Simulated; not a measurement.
# ZnO: what changed settings do

The reference input for the program (plane-wave DFT with PAW):

```yaml
crystal:
  lattice:
    - [0.0, 2.2792549951, 2.2792549951]
    - [2.2792549951, 0.0, 2.2792549951]
    - [2.2792549951, 2.2792549951, 0.0]
  atoms:
    - { symbol: Zn, position: [0.0, 0.0, 0.0] }
    - { symbol: O, position: [0.75, 0.75, 0.75] }
basis:
  ecutwfc: 420
kpoints:
  mp_grid: { grid: [6, 6, 6] }
hamiltonian:
  xc: pbe
scf:
  occupations: { method: gaussian, width: 0.1 }
output:
  forces: true
  stress: true
  eigenvalues: true
```

Command:

```bash
dft run input.yaml --threads 1 --pin off --max-ram 1331MiB --backend cpu --events-out ev --progress --plain --runs-dir out
```

The run converges in 6 SCF iterations on 16 irreducible k-points: pressure 5.47 GPa, gap on the sampled k-points 0.69 eV.

The inputs are trials, many of them unsound on purpose. Their numbers show the effect of the settings and aren't properties of the material. Each trial's input is given as a difference from the reference's; energies are extrapolated to zero smearing where there is one, and pressure is positive in compression. Charged cells sit in a uniform background, and their pressures hang on that convention.

Trial 1:

```diff
+total_charge: 1
 kpoints:
-  mp_grid: { grid: [6, 6, 6] }
+  mp_grid: { grid: [2, 2, 2] }
 hamiltonian:
-  xc: pbe
+  xc: lda
 scf:
-  occupations: { method: gaussian, width: 0.1 }
+  occupations: { method: fixed }
+  n_extra_bands: 5
+  max_iter: 300
```

How does this run end?

The program refuses the input:

```text
Error: inconsistent input (scf.occupations.method, magnetization): a σ = 0 step fill (method: fixed, or a smearing width below the step floor) cannot realise an odd electron count (17) without a locked total moment — the per-k integer fill puts the same N_el/2 bands in each spin channel …
```

Next try, with these keys changed back:

```diff
 scf:
-  occupations: { method: fixed }
+  occupations: { method: gaussian, width: 0.1 }
```

The run converges in 11 SCF iterations on 3 irreducible k-points: pressure -7.18 GPa (with the neutralising background of the charged cell), no gap.

Trial 2 (origin moved):

```diff
 crystal:
   atoms:
-    - { symbol: Zn, position: [0.0, 0.0, 0.0] }
-    - { symbol: O, position: [0.75, 0.75, 0.75] }
+    - { symbol: Zn, position: [0.075, 0.859, 0.942] }
+    - { symbol: O, position: [0.825, 1.609, 1.692] }
 kpoints:
-  mp_grid: { grid: [6, 6, 6] }
+  mp_grid: { grid: [2, 3, 1], shift: [0.5, 0.5, 0] }
 scf:
-  occupations: { method: gaussian, width: 0.1 }
+  occupations: { method: gaussian }
+  n_extra_bands: 3
+  max_iter: 20
 output:
+  efg: {}
+relax:
+  adjacent_minimum: "off"
+  f_tol: 0.06
+  max_steps: 5
+  cell: { p_target: -3 }
```

What does the program give?

It warns that the mesh lowers the symmetry. The run stops unconverged after 36 SCF iterations:

```text
Error: variable-cell relaxation did not converge after 5 steps: max|allowed force component| = 3.60e-2 eV/Å (threshold 6.0e-2), largest principal stress residual = 1.45e0 GPa on the free part of the cell (threshold 5.0e-2). Raise `relax.max_steps` over both its present limit and 5 …
```

Next try, with these keys changed back:

```diff
-relax:
-  adjacent_minimum: "off"
-  f_tol: 0.06
-  max_steps: 5
-  cell: { p_target: -3 }
```

The run converges in 7 SCF iterations on 3 irreducible k-points: energy 584 meV per atom above the reference, pressure 15.24 GPa, largest force 1.631 eV/Å, gap on the sampled k-points 3.76 eV. It warns that the mesh lowers the symmetry.

Trial 3:

```diff
 basis:
-  ecutwfc: 420
+  ecutwfc: "31 Ry"
 kpoints:
-  mp_grid: { grid: [6, 6, 6] }
+  mp_grid: { grid: [2, 2, 2] }
```

How does this run end?

The run converges in 7 SCF iterations on 3 irreducible k-points: energy 408 meV per atom above the reference, pressure 8.08 GPa, gap on the sampled k-points 0.48 eV.

Trial 4:

```diff
 basis:
-  ecutwfc: 420
+  ecutwfc: "31 Ry"
 kpoints:
-  mp_grid: { grid: [6, 6, 6] }
+  mp_grid: { grid: [2, 2, 2], shift: [0.7, 0.68, 0.17] }
 hamiltonian:
+  hubbard: { sites: [{ species: Zn, l: d, u_eff: 7.9 }] }
 scf:
-  occupations: { method: gaussian, width: 0.1 }
+  occupations: { method: fermi_dirac, width: "600 K" }
+  n_extra_bands: 20
+  algorithm: density_mixing
+  max_iter: 97
 output:
+  polarization: {}
```

What does the program give?

The program refuses the input:

```text
Error: output.polarization with scf.occupations: <smearing|tetrahedron|explicit> — the Berry phase is that of a manifold of filled bands, the same in number at every k-point — a smearing, tetrahedron or explicit fill defines no such manifold; use scf.occupations.method: fixed on an insulating deck
```

Next try, with these keys changed back:

```diff
 scf:
-  occupations: { method: fermi_dirac, width: "600 K" }
+  occupations: { method: gaussian, width: 0.1 }
```

The message stays the same; the change is kept.

Trial 5:

```diff
 crystal:
+  symmetry: { detect: true }
 kpoints:
-  mp_grid: { grid: [6, 6, 6] }
+  mp_grid: { grid: [2, 2, 2], shift: [0.59, 0.95, 0.7] }
 hamiltonian:
-  xc: pbe
+  xc: blyp
 scf:
+  n_extra_bands: 1
+  mixing: { beta: 0.077, ndim: 12, preconditioner: none }
+  max_iter: 64
```

What happens?

The run converges in 7 SCF iterations on 8 irreducible k-points: pressure 10.05 GPa, largest force 0.085 eV/Å, gap on the sampled k-points 3.28 eV. It warns that the mesh lowers the symmetry. Forces of BLYP on these PAW sets can be off by 10 %.

Trial 6:

```diff
 basis:
-  ecutwfc: 420
+  ecutwfc: 580
 hamiltonian:
-  xc: pbe
+  xc: revpbe
 scf:
+  n_extra_bands: 5
 output:
-  forces: true
+  forces: false
```

What happens?

The run converges in 6 SCF iterations on 16 irreducible k-points: pressure 8.82 GPa, gap on the sampled k-points 0.76 eV.

Trial 7 (volume scaled):

```diff
 crystal:
   lattice:
-    - [0.0, 2.2792549951, 2.2792549951]
-    - [2.2792549951, 0.0, 2.2792549951]
-    - [2.2792549951, 2.2792549951, 0.0]
+    - [0.0, 2.203038898, 2.203038898]
+    - [2.203038898, 0.0, 2.203038898]
+    - [2.203038898, 2.203038898, 0.0]
 basis:
+  precision: f64
 kpoints:
-  mp_grid: { grid: [6, 6, 6] }
+  mp_grid: { grid: [4, 7, 4] }
 hamiltonian:
-  xc: pbe
+  xc: rpbe
 scf:
-  occupations: { method: gaussian, width: 0.1 }
+  occupations: { method: cold, width: "0.01 Ry" }
+  n_extra_bands: 5
```

How does this run end?

The run converges in 5 SCF iterations on 37 irreducible k-points: pressure 30.23 GPa, largest force 0.007 eV/Å, gap on the sampled k-points 0.90 eV. It warns that the mesh lowers the symmetry. Forces of RPBE on these PAW sets can be off by 10 %.

Trial 8:

```diff
 hamiltonian:
+  dispersion: d3bjatm
```

How does this run end?

The run converges in 6 SCF iterations on 16 irreducible k-points: pressure 2.82 GPa, gap on the sampled k-points 0.69 eV.